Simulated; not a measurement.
All numbers below come from an electronic-structure code, DFT PBE, scalar-relativistic, plane waves, PAW. All cells share a 420 eV cutoff and Γ-centred k meshes spaced about 0.3 Å⁻¹ or finer (0.25 for metals, 2π included). Collinear spin where magnetic atoms keep a moment. Cell and atoms relax within the symmetry of the start, first on a coarse mesh.

One candidate of a structure search for Fe2As was built on the sites of a database cell of Ta2Se (P4/nmm), with a guessed size and parallel starting moments:

```
Fe As
1.0
     3.07078    0.00000    0.00000
     0.00000    3.07078    0.00000
     0.00000    0.00000    8.94576
Fe As
4 2
Direct
  0.50000 0.00000 0.75530
  0.00000 0.50000 0.24470
  0.50000 0.00000 0.07760
  0.00000 0.50000 0.92240
  0.50000 0.00000 0.36650
  0.00000 0.50000 0.63350
```

Q: What does it relax into?

A: It goes from P4/nmm at 14.1 Å³/atom to P4/nmm at 14.6 Å³/atom, with ferromagnetic moments up to 2.6 μB. Conventional cell: a = 2.968 Å, c = 9.959 Å. Fe on its first site is surrounded by 4 As at 2.49 Å, 4 Fe at 2.50 Å, 1 Fe at 2.75 Å and 4 Fe at 2.97 Å; Fe on its second site has 8 Fe at 2.50–2.53 Å, 1 As at 2.69 Å, 1 Fe at 2.75 Å and 4 Fe at 2.97 Å; As is surrounded by 4 Fe at 2.49 Å, 1 Fe at 2.69 Å and 4 As at 2.97 Å.

```
Fe As
1.0
     2.96822    0.00000    0.00000
     0.00000    2.96822    0.00000
     0.00000    0.00000    9.95941
Fe As
4 2
Direct
  0.50000 0.00000 0.79396
  0.00000 0.50000 0.20604
  0.50000 0.00000 0.07049
  0.00000 0.50000 0.92951
  0.50000 0.00000 0.34021
  0.00000 0.50000 0.65979
```

Q: How far does this end lie above the lowest Fe2As cell of the search, and what is that cell?

A: It lies 27 meV/atom above the lowest cell, into which a cell as deposited in COD also relaxes. That cell is of the Cu2Sb type. Space group P4/nmm (No. 129), tetragonal, a = 3.672 Å, c = 5.770 Å. Fe on a site of symmetry -4m2 is surrounded by 4 As at 2.39 Å and 8 Fe at 2.58–2.60 Å; Fe on a site of symmetry 4mm is surrounded by 1 As at 2.42 Å, 4 Fe at 2.58 Å and 4 As at 2.61 Å; As is surrounded by 5 Fe at 2.39–2.42 Å and 4 Fe at 2.61 Å. Counting As atoms around Fe (those within 1.25 times the shortest such distance or 1.15 times the sum of covalent radii; a slash parts the counts of unlike sites), the guess's end has Fe 1/4 and the lowest cell has Fe 4/5. The lowest cell has 13.0 Å³/atom and no gap on its mesh; the guess's end has none either.

For metals, differences of a few meV/atom aren't resolved. Weakly bound directions are ill-defined at this level, which has no dispersion term (P4/nmm at 14.6 Å³/atom), and this can change margins and order among such cells. Another magnetic order may lie lower. The guess's end is held by its symmetry and can be a saddle point. Forms with larger cells weren't tried and may lie lower. Some candidate types were left out of the draw beforehand, so a known form may be missing.

Time and hardware: 5 of the runs behind this (PBE cell relaxation; inputs of 6 atoms) needed 2.1 to 8.8 min of wall time each (median 7.4 min), on one thread of Intel Xeon at 2.7 GHz. Launch command: `dft run input.yaml --threads 1 --pin off --max-ram 2560MiB --backend cpu --events-out ev --progress --plain --runs-dir out`. The hosts were shared with other jobs. The program was a development build.
